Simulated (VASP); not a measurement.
## RbFeF3 under changes of volume

One of the cells (15.338 Å³/atom); the others are scaled copies at fixed shape and fractional positions:

```
CELL_PARAMETERS angstrom
4.24865 0.00000 0.00000
0.00000 4.24865 0.00000
0.00000 0.00000 4.24865
ATOMIC_POSITIONS crystal
Rb 0.00000 0.00000 0.00000
Fe 0.50000 0.50000 0.50000
F 0.50000 0.50000 0.00000
F 0.50000 0.00000 0.50000
F 0.00000 0.50000 0.50000
```

The cell comes from a database or a generator and needn't be the stable form of this composition.

| Item | Value |
| --- | --- |
| Program | VASP 6.6.1 |
| Functional | PBE |
| Potentials or basis | VASP PAW PBE potentials, release 64 (Rb_sv, Fe, F) |
| Cutoff | 520 eV |
| k mesh | 6 × 6 × 6 |
| Occupations | fermi-dirac, width 0.05 eV |
| Spin | collinear spin, ferromagnetic start |
| Starting moments | [0.0, 3.0, 0.0, 0.0, 0.0] μB |

```tsv
volume (Å³/atom)	energy over the lowest point (meV/atom)	pressure (GPa)
14.135	10.97	4.5
14.436	?	?
14.737	0.00	1.1
15.338	0.35	-1.6
15.639	4.02	-2.7
15.940	9.74	-3.7
```

Problem. What does the run at 14.436 Å³/atom give?

Solution. Energy over the lowest point 3.89 meV/atom; pressure 2.7 GPa.

Worked out: A Birch-Murnaghan fit of order 3 (a polynomial in V^(-2/3)) to the other rows has its minimum at 15.01 Å³/atom with B0 = V·E''(V) = 68 GPa and B' = 4.5. It gives 3.91 meV/atom at 14.436 Å³/atom, against the run's 3.89, and -dE/dV = 2.9 GPa, against 2.7.

Energies are extrapolated to zero smearing.

Caveats: a cell with one magnetic atom can't hold antiferromagnetic order, which such compounds often take.

Run times: 6 timed runs behind this (PBE equation of state; inputs of 5 atoms) took 35 to 49 s of wall time each (median 48 s), on one MPI rank of Intel Xeon 6975P-C (Granite Rapids). Launch command: `mpirun -np 1 vasp_std > vasp.out`. The hosts were shared, so the times are rough.
